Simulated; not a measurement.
Eu on an In site in In2O3: two starts of the same cell (charge -1)

All numbers are calculated (PBE+U (Eu 6 eV), collinear spin, no spin-orbit coupling; PAW set soft_2, 420 eV, k-mesh 2×2×2 shifted by half a step), not measured.

The host crystal:

```
CELL_PARAMETERS angstrom
2.78762 1.60943 4.91903
-2.78762 1.60943 4.91903
0.00000 -3.21886 4.91903
ATOMIC_POSITIONS crystal
In 0.64280 0.64280 0.64280
In 0.85720 0.85720 0.85720
In 0.35720 0.35720 0.35720
In 0.14280 0.14280 0.14280
O 0.04657 0.75000 0.45343
O 0.75000 0.45343 0.04657
O 0.45343 0.04657 0.75000
O 0.95343 0.25000 0.54657
O 0.54657 0.95343 0.25000
O 0.25000 0.54657 0.95343
```

The dopant sits at (0.643, 0.643, 0.643) in fractions of that cell, in a supercell of 40 atoms (matrix rows [[-1,1,1],[1,-1,1],[1,1,-1]]). The two runs start Eu with different moments and its neighbours at different distances; then the atoms relax.

```
                                    start  starting moment on Eu (μB)  final moment along the start's (μB)  moment of the cell (μB)  4f electrons (Löwdin, with covalent weight)  nearest neighbours (Å)  gap on the mesh (eV)  carrier in a band of the host
 first (2.24 to 2.40 Å to the neighbours)                           7                                 6.55                     7.00                                          6.9     6 O at 2.32 to 2.54                  0.09                            yes
second (2.22 to 2.44 Å to the neighbours)                           6                                 6.56                     7.00                                          6.9     6 O at 2.32 to 2.54                  0.09                            yes
```

Problem. Which start ends lower?

Solution. Neither: both end within 0.01 eV.

Caveats: a carrier lies in a band of the host or at its edge, so the energy may hold band filling; bands were filled unevenly over the k points at some point of the run; open f or d shells may hold a state above the lowest; the supercell is small; the atoms kept the symmetry of the start, so a distorted state could lie lower.

Cost: 7 of the runs behind this took 2.5 s to 3.3 min of wall time each (median 1.8 min), on 8 threads of Arm Neoverse V1. Among them: PBE single point (40 atoms), 2.5 s; PBE cell relaxation (10 atoms), 17 s; PBE phonon run, 2.8 min; PBE+U relaxation (3 runs, 40 atoms), 1.8 to 3.3 min each. Launch command: `dft run input.yaml --threads 8 --pin off --max-ram 16384MiB --backend cpu --events-out ev --progress --plain --runs-dir out`. Each time covers all that its run computed. The machines were shared, and the program was a development build.
